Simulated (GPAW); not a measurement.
Crystal: TiNi.

```xyz
2
Lattice="2.9881 0.0000 0.0000 0.0000 2.9881 0.0000 0.0000 0.0000 2.9881" Properties=species:S:1:pos:R:3 pbc="T T T"
Ni    0.0000    0.0000    0.0000
Ti    1.4940    1.4940    1.4940
```

The cell comes from a database or a generator and needn't be the stable form of this composition.

Base run:

```yaml
Program: GPAW 26.7.0
Functional: PBE
Potentials_or_basis: GPAW PAW data sets (gpaw-data 1.2.1)
Cutoff: 600 eV
Basis: pw
k_mesh: 7 × 7 × 7
Occupations: fermi-dirac, width 0.05 eV
Spin: collinear spin, antiferromagnetic start
Starting_moments: "[1.0, -1.0] μB"
Hubbard_terms: Ni d U = 4 eV, Ti d U = 6 eV
```

Its results: band gap on the k mesh none (metal or under the smearing width); pressure 9.3 GPa; net moment -0.43 μB per cell; site moments Ni +0.06; Ti -0.34 μB.

Question: The run is repeated on the same cell with these changes: spin from collinear spin, antiferromagnetic start to collinear spin, ferrimagnetic start; moments at the start from [1.0, -1.0] to [1.0, -0.5]. What comes out?

Answer: Band gap on the k mesh none (metal or under the smearing width); pressure 13.3 GPa; net moment -0.78 μB per cell; site moments Ni +0.16; Ti -0.71 μB.

Caveats: the stock nickel data set gives pressures a few GPa off other programs; the U is typed as a test and isn't derived for this compound.

Timing: of two timed runs behind this (PBE+U single point; inputs of 2 atoms), the shorter took 99 s of wall time and the longer 4.3 min, on one thread of Arm Neoverse V1. The hosts were shared, so the times are rough.
